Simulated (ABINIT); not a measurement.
Crystal: ScGa3.

```xyz
4
Lattice="4.0950 0.0000 0.0000 0.0000 4.0950 0.0000 0.0000 0.0000 4.0950" Properties=species:S:1:pos:R:3 pbc="T T T"
Ga    2.0475    2.0475    0.0000
Ga    2.0475    0.0000    2.0475
Ga    0.0000    2.0475    2.0475
Sc    0.0000    0.0000    0.0000
```

Base run:

| Item | Value |
| --- | --- |
| Program | ABINIT 10.8.3 (patched build) |
| Functional | HCTH407 |
| Potentials or basis | JTH PAW PBE v2.0 |
| Cutoff | 463 eV |
| k mesh | 7 × 7 × 7 |
| Occupations | fermi-dirac, width 0.05 eV |
| Spin | no spin polarisation |

Its results: band gap on the k mesh none (metal or under the smearing width); pressure -0.1 GPa.

Question: After a change of settings the same cell gave: band gap on the k mesh none (metal or under the smearing width); pressure 1.2 GPa. Which change was it?
A. functional from HCTH407 to rPW86PBE
B. functional from HCTH407 to PBEsol; k mesh from 7 × 7 × 7 to 9 × 9 × 9
C. functional from HCTH407 to PW91
D. functional from HCTH407 to LDA; potentials or basis from JTH PAW PBE v2.0 to JTH PAW LDA v2.0

Answer: C.

Caveats: the PAW data sets were made with another functional, which shifts forces and pressure a little.

Runs at the PBE level aren't shown here.

Run times: 11 timed runs behind this (inputs of 4 atoms) needed 17 s to 1.9 min of wall time each (median 87 s), on one thread of Arm Neoverse V2. Among them: PBEsol single point (3 runs), 17 to 71 s each; LDA band structure, 78 s; HCTH407 band structure, 1.7 min; PW91 band structure, 1.9 min. This isn't a like-for-like benchmark. The hosts were shared, so the times are rough.
